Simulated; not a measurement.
**Te2W: single point with PBE**

Te2W:

```
W Te
1.0
     3.49600    0.00000    0.00000
     0.00000    6.28200    0.00000
     0.00000    0.00000   14.07000
W Te
4 8
Cartesian
  0.0000 5.6569 7.0350
  1.7480 0.6251 0.0000
  1.7480 3.4011 7.2446
  0.0000 2.8809 0.2096
  1.7480 5.0269 5.0652
  0.0000 1.2551 12.1002
  0.0000 5.3504 1.5575
  1.7480 0.9316 8.5925
  1.7480 2.2358 2.1823
  0.0000 4.0462 9.2173
  0.0000 1.8475 5.6772
  1.7480 4.4345 12.7122
```

```
Program             : unnamed code
Task                : single point
Functional          : PBE
Potentials or basis : built-in PAW
Cutoff              : 420 eV (not typed: the program's choice for these potentials)
k mesh              : 8 × 5 × 2
Occupations         : gaussian, width 0.014 eV
Spin                : no spin polarisation
```

* Pressure: 2.5 GPa
* Largest force: 0.218 eV/Å
* Band gap on the k mesh: none (metal or under the smearing width)

Forces in eV/Å, atoms in the order of the input:
```
W    0.000 -0.100 -0.068
W    0.000  0.100 -0.068
W    0.000  0.142  0.055
W    0.000 -0.142  0.055
Te   0.000  0.028 -0.216
Te   0.000 -0.028 -0.216
Te   0.000  0.008  0.090
Te   0.000 -0.008  0.090
Te   0.000  0.047  0.182
Te   0.000 -0.047  0.182
Te   0.000 -0.009 -0.043
Te   0.000  0.009 -0.043
```

Stress tensor (GPa, compression positive):
```
2.24 0.00 0.00
0.00 2.44 0.00
0.00 0.00 2.91
```

Levels at points of the mesh, in eV from the Fermi level:
```csv
k point,band 90,band 91,band 92,band 93,band 94,band 95
"(0.00, 0.00, 0.00)",-0.11,-0.09,-0.01,0.85,1.01,1.10
"(0.00, 0.00, -0.50)",-0.12,-0.07,-0.07,0.89,0.89,1.17
"(-0.50, 0.00, 0.00)",-1.63,-1.60,-1.60,1.37,1.37,1.54
"(-0.50, 0.00, -0.50)",-1.65,-1.53,-1.53,1.31,1.31,1.51
```

Wall time 26 s on 4 threads of Arm Neoverse V1, on a shared host, peak memory 1.4 GiB.

Caveat: this functional lacks dispersion, which binds the layers, so the pressure and a relaxed spacing across them are unreliable. The run has no spin-orbit coupling, so splittings on Te, W are missing.
